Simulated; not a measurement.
# A series in volume scale on Li

All results are calculated. Periodic Kohn-Sham DFT of a crystal at fixed atoms, scaled to volume_scale times the given cell; pressure positive in compression, energy less spherical unpolarised free atoms, largest_vzz the field gradient of largest size among the nuclei.

The cell before it is scaled or strained (space group R-3m, No. 166):
```
CELL_PARAMETERS angstrom
1.55050 0.89520 7.58830
-1.55050 0.89520 7.58830
0.00000 -1.79040 7.58830
ATOMIC_POSITIONS crystal
Li 0.00000 0.00000 0.00000
Li 0.22200 0.22200 0.22200
Li 0.77800 0.77800 0.77800
```

Settings of every row: method all-electron LAPW; functional PBE; relativity scalar; k mesh 12x12x12; filling fermi-dirac; smearing width 0.05 eV; basis error target 1 meV/atom; nucleus gaussian.

Atom start moment: 0 on all atoms.

| row | volume scale | V (Å³/atom) | pressure (GPa) | energy less free atoms (eV/atom) |
| --- | --- | --- | --- | --- |
| 1 | 0.94 | 19.801 | 0.304 | -1.905 |
| 2 | 0.96 | 20.223 | 0.002 | -1.9053 |
| 3 | 0.98 | 20.644 | -0.273 | -1.905 |
| 4 | 0.99 | 20.855 | -0.401 | -1.9045 |
| 5 | 1 | 21.065 | ? | ? |
| 6 | 1.01 | 21.276 | -0.642 | -1.9031 |
| 7 | 1.02 | 21.487 | -0.755 | -1.9022 |
| 8 | 1.04 | 21.908 | -0.966 | -1.8999 |
| 9 | 1.06 | 22.329 | -1.159 | -1.8971 |

Question: what pressure and energy less free atoms should row 5 give?

Worked fit of pressure. Take u = (V_r/V)^(2/3) − 1 with V_r = 21.066 Å³ an atom, which is twice the finite (Eulerian) strain; such expansions in the strain, on which the Birch-Murnaghan equation of state is built, carry the rest volume and the bulk modulus. The shown rows have u = 0.04215, 0.0276, 0.01358, 0.00673, -0.00659, -0.01311, -0.02579, -0.03807. Least squares give pressure = −0.5247 + 18.076 × u + 37.37 × u² GPa; a straight line predicts inner rows, each left out in turn, worse (root mean square 0.019 against 0.00056 GPa). The rows lie off it by 0.000, -0.001, -0.001, 0.000, 0.000, 0.000, 0.000, 0.000. The pressure vanishes at u = 0.0275, or V = 20.23 Å³ an atom, and there the bulk modulus at fixed shape and fractions is B = −V dP/dV = (2/3)(1 + u) dP/du = 13.8 GPa. Letting shape and atoms relax would as a rule lower it, by much in layered, chain or molecular crystals. The withheld row has u = 3e-05, so the fit gives −0.5247 + 18.076 × (3e-05) + 37.37 × (3e-05)² = -0.524 GPa.

The calculation gave -0.525 GPa. The fit lies 0.001 GPa (0.068 % of the column's range) above it, one unit of the last digit.

Worked fit of energy less free atoms. Take u = (V_r/V)^(2/3) − 1 with V_r = 21.066 Å³ an atom, which is twice the finite (Eulerian) strain; such expansions in the strain, on which the Birch-Murnaghan equation of state is built, carry the rest volume and the bulk modulus. The shown rows have u = 0.04215, 0.0276, 0.01358, 0.00673, -0.00659, -0.01311, -0.02579, -0.03807. Least squares give energy less free atoms = −1.90389 − 0.1057 × u + 1.897 × u² eV/atom; a straight line predicts inner rows, each left out in turn, worse (root mean square 0.00098 against 3.9e-05 eV/atom). The rows lie off it by 0.0000, 0.0001, 0.0000, 0.0000, 0.0000, 0.0000, 0.0000, 0.0000. Its lowest point lies at u = 0.0279, or V = 20.22 Å³ an atom, and the curvature there gives the bulk modulus at fixed shape and fractions, B = (4/9)(1 + u)² E″(u)/V = 14.1 GPa. Letting shape and atoms relax would as a rule lower it, by much in layered, chain or molecular crystals. The withheld row has u = 3e-05, so the fit gives −1.90389 − 0.1057 × (3e-05) + 1.897 × (3e-05)² = -1.9039 eV/atom.

The calculation gave -1.9039 eV/atom. The fit meets it to the printed digit.

Timing: 9 timed runs behind this (inputs of 3 atoms) needed 3.8 to 7.1 s of wall time each (median 6.6 s), on one thread of various Arm Neoverse and Intel Xeon processors. Launch command: `dft run input.yaml --threads 1 --pin off --max-ram 6144MiB --backend cpu --events-out ev --progress --plain --runs-dir out`. The hosts were shared, so the times are rough. The program was a development build.
